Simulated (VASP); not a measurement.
Write the native input for VASP 6.6.1 that does the following.

* Task: single point
* Functional: PBE
* Potentials or basis: VASP PAW PBE potentials, release 64 (Tl_d, Br)
* Cutoff: 520 eV
* k mesh: 2 × 2 × 2
* Occupations: gaussian, width 0.01 eV
* Spin: no spin polarisation
* Dipole correction: no
* Further INCAR settings: ALGO = Normal; EDIFF = 1e-06; NBANDS = 17

The structure of TlBr lies in POSCAR:

```
TlBr
1.0
    0.0000000000      3.3420417635      3.3420417635
    3.3420417635      0.0000000000      3.3420417635
    3.3420417635      3.3420417635      0.0000000000
Tl Br
1 1
Direct
    0.0000000000      0.0000000000      0.0000000000
    0.5000000000      0.5000000000      0.5000000000
```

The cell comes from a database or a generator and needn't be the stable form of this composition.

The input as run:

INCAR

```
PREC = Accurate
ENCUT = 520
EDIFF = 1E-6
ISMEAR = 0
SIGMA = 0.01
LREAL = F
LASPH = T
NELM = 100
ALGO = Normal
ISIF = 2
LWAVE = F
LCHARG = F
GGA = PE
NBANDS = 17
```

KPOINTS

```
regular mesh
0
Gamma
  2 2 2
```

Potentials or basis: VASP PAW PBE potentials, release 64 (Tl_d, Br).

Launch:

```sh
$ cat potpaw_PBE.64/Tl_d/POTCAR potpaw_PBE.64/Br/POTCAR > POTCAR
$ mpirun -np 1 vasp_std > vasp.out
```

It gave:

```
Pressure               : 2.7 GPa
Band gap on the k mesh : 2.09 eV, direct
```

Caveat: the k mesh is coarse (spacing up to 0.81 Å⁻¹), so the values aren't converged; spin-orbit coupling is left out, which as a rule narrows the gap of such compounds by several tenths of an eV.

It took 7.6 s on 1 thread of Intel(R) Xeon(R) 6975P-C (Granite Rapids) (shared host), peak memory 0.2 GiB.
